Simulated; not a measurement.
A 4-atom cell of BaSrO2 (R-3m) from a materials database, relaxed with r2SCAN: it is trigonal, R-3m (No. 166); conventional cell a = 3.776 Å, c = 18.621 Å, 19.16 Å³ an atom. Around Ba lie 6 O at 2.73 Å; around Sr lie 6 O at 2.62 Å; around O lie 3 Sr at 2.62 Å and 3 Ba at 2.73 Å. The primitive cell holds 4 atoms in 76.64 Å³. Calculated for a static, non-magnetic cell.

Computed values: HSE06 (6×6×6) gives a least gap of 4.00 eV, direct. r2SCAN's ε∞ is 3.74. PBEsol's static dielectric constant, on its own cell and averaged over directions, is 36.8.

Task: What is the density?

Result: The cell holds 1 Ba, 1 Sr, 2 O: M = 1×137.327 + 1×87.620 + 2×15.999 = 256.94 u in V = 76.64 Å³. ρ = 1.66054 × M/V = 1.66054 × 256.94/76.64 = 5.567 g/cm³, for the static r2SCAN lattice.

Task: At what wavelength does absorption set in by HSE06, excitons left aside?

Result: λ = 1239.84 eV nm/E: 310 nm for the least gap. That lies in the ultraviolet, so by this gap the crystal is transparent to visible light.

Task: What refractive index and reflectivity at normal incidence follow, below the gap and above the phonons?

Result: n = √3.74 = 1.934; R = ((n − 1)/(n + 1))² = (0.934/2.934)² = 10.1 % a face.

Task: As a gate dielectric 3 nm thick, what equivalent oxide thickness and capacitance would it have, with 3.9 for amorphous SiO₂?

Result: EOT = t × 3.9/κ = 3 × 3.9/36.8 = 0.32 nm; C/A = ε₀κ/t = 8.854 × 36.8/3 = 108.6 fF/µm². This takes the ideal crystal's mean κ, without interface layers.

The runs are scalar-relativistic, without spin-orbit coupling.

The PAW potentials are those of the set soft_1; totals can't be set beside those of other sets.

Timing: 8 timed runs behind this took 9.1 s to 7.3 min of wall time each (median 58 s), on 2 threads of Arm Neoverse N1. For example: PBE band structure (4 atoms), 13 s; PBE relaxation (4 atoms), 32 s; PBEsol relaxation (4 atoms), 57 s; r2SCAN relaxation (4 atoms), 60 s; PBEsol phonon run, 3.4 min; HSE06 single point (4 atoms), 7.3 min. Each time covers all that its run computed. The hosts were shared with other jobs. The program was a development build.
